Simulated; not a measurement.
The system is HgTe (Coloradoite).

```
CELL_PARAMETERS angstrom
0.00000 3.21450 3.21450
3.21450 0.00000 3.21450
3.21450 3.21450 0.00000
ATOMIC_POSITIONS crystal
Hg 0.00000 0.00000 0.00000
Te 0.75000 0.75000 0.75000
```

Base run:

| Item | Value |
| --- | --- |
| Program | unnamed code |
| Functional | PBE |
| Potentials or basis | all-electron LAPW, scalar-relativistic |
| Cutoff | 262 eV (chosen from the basis error) |
| Basis error allowed | 0.001 eV/atom |
| k mesh | 7 × 7 × 7 |
| Occupations | fermi-dirac, width 0.05 eV |
| Spin | no spin polarisation |

Its results: pressure 4.6 GPa.

Question: After a change of settings the same cell gave: pressure 3.2 GPa. Which change was it?
A. functional from PBE to LDA
B. functional from PBE to PBEsol
C. functional from PBE to r2SCAN

Answer: C.

Run times: 4 timed runs behind this (inputs of 2 atoms) needed 31 to 38 s of wall time each, on one thread of Arm Neoverse V2. The hosts were shared with other jobs. The program was a development build.
